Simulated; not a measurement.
# NbRu (C2/m): reference runs

Reference runs on NbRu: the cell as given and a disturbed copy.

All numbers are computed with an electronic-structure code; they aren't measurements. Logs are shortened: lines on timing, memory, paths and dates and some standing lists are left out, and cuts for length are marked.

### 1 The crystal as given

It takes space group C2/m (No. 12, monoclinic). Conventional cell: a = 4.658 Å, b = 3.274 Å, c = 4.237 Å, α = 90.00°, β = 90.20°, γ = 90.00°. Ru (site symmetry 2/m) is surrounded by 4 Nb at 2.68 Å and 4 Ru at 2.85 Å. Nb (site symmetry 2/m) is surrounded by 4 Ru at 2.68 Å and 4 Nb at 2.85 Å.

The cell comes from a database or a generator and needn't be the stable form of this composition.

### 2 Single point, PBE

Contents of input.yaml:

```yaml
crystal:
  lattice:
    - [2.328933252, -1.637125, 0.0]
    - [2.328933252, 1.637125, 0.0]
    - [-0.0144865691, 0.0, 4.2370870204]
  atoms:
    - { symbol: Ru, position: [0.5, 0.5, 0.5] }
    - { symbol: Nb, position: [0.0, 0.0, 0.0] }
hamiltonian:
  xc: pbe
  pseudopotentials: { kind: paw }
kpoints:
  mp_grid: { grid: [10, 10, 6] }
scf:
  occupations: { method: fermi_dirac, width: 0.05 }
output:
  forces: true
  stress: true
  eigenvalues: true
```

Potentials or basis: built-in PAW.

Command:

```console
dft run input.yaml --threads 2 --pin off --max-ram 5120MiB --backend cpu --events-out ev --progress --plain --runs-dir out
```

The program printed:

```text
Warning: RAYON_NUM_THREADS=2 ignored (pool sized by the plan → 2); use --threads N
Engine: dft, aarch64-unknown-linux-gnu
Pseudopotentials: kind: paw
Pseudopotential: Ru, paw, valence charge 16, recommended cutoff 420 eV (normal), Ru.paw
Pseudopotential: Nb, paw, valence charge 13, recommended cutoff 420 eV (normal), Nb.paw
Functional definition: PBE
  parameter kappa = 0.804
  parameter beta = 0.06672455060314922
  exchange = pbe_x(kappa = kappa, mu = beta*pi^2/3)
  correlation = pbe_c(beta = beta)
Crystal: 2 atoms, lattice volume = 32.310 Å³
Basis set: ecut = 420 eV, 625 PW (Γ), exchange–correlation on 40×40×60 points (8 copies of the dense FFT grid, shifted against one another)
Bands: 19, of which v1, the nominal top of the filled ones, is band 15 counted from 1 (14 counted from 0)
Symmetry: 4 space group operations
Space group: C2/m (ITA 12), of the structure as read, at distance tolerance 3.2e-5 Å
k-points: 172 of 600
Non-local potential: Ru, projectors of the file, l = 0: 3, l = 1: 2, l = 2: 2, l = 3: 1
Non-local potential: Nb, projectors of the file, l = 0: 3, l = 1: 2, l = 2: 2, l = 3: 1
PAW form: soft (Blöchl's): semilocal exchange-correlation on the pseudo side does not see the compensation charge
PAW one-centre angular grid: Ru, 590 points (default); XC on 64 Gauss nodes
PAW one-centre angular grid: Nb, 590 points (default); XC on 64 Gauss nodes
Initial density: superposition of atomic densities (neutral atoms: chi_scale 0, normalization atom), corrected by the library's trained network
Initial wavefunctions: pseudopotential atomic-orbital guess
Functional: x = pbe(κ = 0.804, μ = 0.2195149727645171), c = pbe(β = 0.06672455060314922)
SCF iter   1: F=—  HF=-10431.129911 eV  |F-HF|=—  |Δ(HF+E_count)|=         —  Δρ=7.10e-3  dr2=1.53e-2  ethr=1.77e-3  ⟨swp⟩=5.1  Hψ=13540  notcnv=0
preconditioner: auto → none  [metal: Δε(μ)=0.005 eV  Ē_g=4.954 eV  σ=0.050 eV  W_gap=0.03  n_scr=6 (ndim 8)  ℏωp=23.6 eV  f_vac=0.000  D(μ)=2.20/eV (n_scr^D=22)  sad-step TF]
SCF iter   2: F=—  HF=-10431.129123 eV  |F-HF|=—  |Δ(HF+E_count)|=   7.88e-4  Δρ=4.33e-3  dr2=1.05e-2  ethr=5.27e-5  ⟨swp⟩=2.0  Hψ=5523  notcnv=0
SCF iter   3: F=—  HF=-10431.127798 eV  |F-HF|=—  |Δ(HF+E_count)|=   1.32e-3  Δρ=9.11e-4  dr2=1.52e-4  ethr=3.62e-5  ⟨swp⟩=1.7  Hψ=4123  notcnv=0
SCF iter   4: F=—  HF=-10431.127758 eV  |F-HF|=—  |Δ(HF+E_count)|=   4.05e-5  Δρ=2.20e-4  dr2=1.80e-5  ethr=5.25e-7  ⟨swp⟩=2.5  Hψ=5803  notcnv=0
SCF iter   5: F=—  HF=-10431.127771 eV  |F-HF|=—  |Δ(HF+E_count)|=   1.28e-5  Δρ=5.89e-5  dr2=1.29e-6  ethr=6.19e-8  ⟨swp⟩=1.3  Hψ=3321  notcnv=0
SCF iter   6: F=-10431.127771 eV  HF=-10431.127771 eV  |F-HF|=2.58e-8  |Δ(HF+E_count)|=   7.13e-8  Δρ=1.07e-5  dr2=3.83e-8  ethr=3.45e-10  ⟨swp⟩=3.1  Hψ=12492  notcnv=0
SCF 1 converged in 6 iterations: F = -10431.127771 eV  dr2 = 3.83e-8
SCF converged after 6 iterations
Free energy (F): -10431.127771 eV
Harris-Foulkes:  -10431.127771 eV  (|F-HF|=2.58e-8)
Internal energy: -10431.108984 eV  (E = F + TS)
E sigma→0 (E₀):  -10431.118377 eV
Entropy (-TS):   -0.018787 eV (-9.393 meV/atom)
Fermi energy:    19.963913 eV
--- Per-component energies (eV) ---
  E_band       = -153.276791
  E_kinetic    = 908.719356
  E_local      = -2114.462234  (includes V_loc(G=0)·N_el)
  E_nonlocal   = 462.728085
  E_hartree    = 685.648553
  E_xc         = -365.964403
  E_vxc        = -451.957390  (∫ρ·V_xc dr)
  E_paw        = -6534.243129  (= ΣΔE_a)
  E_vpaw       = -329.607260  (= ΣTr[D̂ρ^β])
  E_aug_tail   = -0.000170  (compensation charges beyond the density's cutoff)
  E_ewald      = -3473.535041
  E_smearing   = -0.018787  (= −TS)
  E_closure    = -0.000000  (closes the sum)
  Σ components = -10431.127771   (vs F -10431.127771, Δ=0.00e0)
--- Forces (eV/Å), atoms counted from 1 ---
  atom   1  Ru     0.00000000     0.00000000     0.00000000
  atom   2  Nb     0.00000000     0.00000000     0.00000000
  max |Σ_I F_I| component: 2.84e-29 eV/Å
--- Stress (GPa, compression-positive) ---
       -3.254656       0.000000       0.217876
        0.000000      -2.204234      -0.000000
        0.217877      -0.000000      -2.400436
  P = ⅓ Tr σ = -2.6198 GPa (-26.198 kbar)
--- Band table (eV; the first three rows and the last of 172) ---
  k-point 0: bands = ["-52.6888", "-35.0588", "-22.7584", "-22.5885", "-22.3944", "-11.1731", "-10.6300", "-10.4485", "12.9795", "14.8138", "16.4608", "17.4857", "18.3642", "19.3587", "19.7475", "20.6855", "22.5554", "22.7611", "22.9730"]
  k-point 1: bands = ["-52.6887", "-35.0602", "-22.7515", "-22.5879", "-22.3943", "-11.1930", "-10.6339", "-10.4483", "13.3074", "14.9671", "16.5664", "17.7597", "18.4561", "19.1717", "19.7103", "20.1880", "21.9037", "22.5573", "22.8907"]
  k-point 2: bands = ["-52.6885", "-35.0629", "-22.7376", "-22.5868", "-22.3943", "-11.2327", "-10.6418", "-10.4479", "14.1685", "15.2824", "16.8295", "18.4827", "18.5956", "18.7523", "19.1738", "19.6377", "20.6314", "22.1642", "22.7306"]
  k-point 171: bands = ["-52.6329", "-34.8425", "-22.7862", "-22.7480", "-22.6716", "-11.6353", "-11.1239", "-11.0225", "15.9138", "16.4274", "16.5416", "17.0712", "18.0260", "18.9144", "19.9227", "21.2200", "21.5382", "25.2799", "27.2239"]
```

Run time: 2.5 s. Hardware: 2 threads of Arm Neoverse V2, shared host; peak memory 0.37 GiB.

What came out:

```yaml
Free_energy: -10431.1278 eV
Pressure: -2.6 GPa
Band_gap_on_the_k_mesh: none (metal or under the smearing width)
```

### 3 Single point, PBE (atoms moved at random, drawn with an rms of 0.05 Å)

Edit input.yaml of step 2 so:

```diff
@@ -6,4 +6,4 @@
   atoms:
-    - { symbol: Ru, position: [0.5, 0.5, 0.5] }
-    - { symbol: Nb, position: [0.0, 0.0, 0.0] }
+    - { symbol: Ru, position: [0.507479, 0.511138, 0.507813] }
+    - { symbol: Nb, position: [0.00556, -0.006145, 0.011022] }
 hamiltonian:
@@ -19 +19,5 @@
   eigenvalues: true
+  write_density: true
+  write_potential: true
+  elf: true
+  volumetric_format: npy
```

Potentials or basis: built-in PAW.

Command:

```console
dft run input.yaml --threads 2 --pin off --max-ram 5120MiB --backend cpu --events-out ev --progress --plain --runs-dir out
```

Wall time 9 s (2 threads of Arm Neoverse V2, shared host); peak memory 0.47 GiB.

Results (log left out):

```
Free energy            : -10431.1230 eV
Pressure               : -2.6 GPa
Largest force          : 0.196 eV/Å
Band gap on the k mesh : none (metal or under the smearing width)
```

Forces in eV/Å, atoms in the order of the input:
```
Ru  -0.128 -0.089  0.120
Nb   0.128  0.089 -0.120
```

Stress tensor (GPa, compression positive):
```
-3.17 -0.02  0.18
-0.02 -2.19 -0.03
 0.18 -0.03 -2.29
```

Levels at points of the mesh, in eV from the Fermi level:
| k point | band 12 | band 13 | band 14 | band 15 | band 16 | band 17 | band 18 | band 19 |
| --- | --- | --- | --- | --- | --- | --- | --- | --- |
| (0.00, 0.00, 0.00) | -2.47 | -1.59 | -0.61 | -0.22 | 0.72 | 2.59 | 2.80 | 3.01 |
| (0.00, 0.00, -0.50) | -1.82 | -1.49 | -0.90 | -0.68 | -0.36 | -0.18 | 1.89 | 2.03 |
| (0.00, -0.50, 0.00) | -2.31 | -2.02 | -1.47 | -0.66 | 0.15 | 2.27 | 3.43 | 3.79 |
| (0.00, -0.50, -0.50) | -3.03 | -0.14 | 0.55 | 1.16 | 1.87 | 2.22 | 3.04 | 3.34 |
| (-0.50, 0.00, 0.00) | -2.31 | -2.05 | -1.47 | -0.66 | 0.15 | 2.28 | 3.45 | 3.78 |
| (-0.50, 0.00, -0.50) | -3.03 | -0.14 | 0.54 | 1.17 | 1.87 | 2.21 | 3.04 | 3.33 |
| (-0.50, -0.50, 0.00) | -3.89 | 1.01 | 1.21 | 1.59 | 2.51 | 3.56 | 4.36 | 5.41 |
| (-0.50, -0.50, -0.50) | -2.89 | -1.94 | -1.05 | -0.02 | 1.26 | 1.59 | 5.32 | 7.24 |
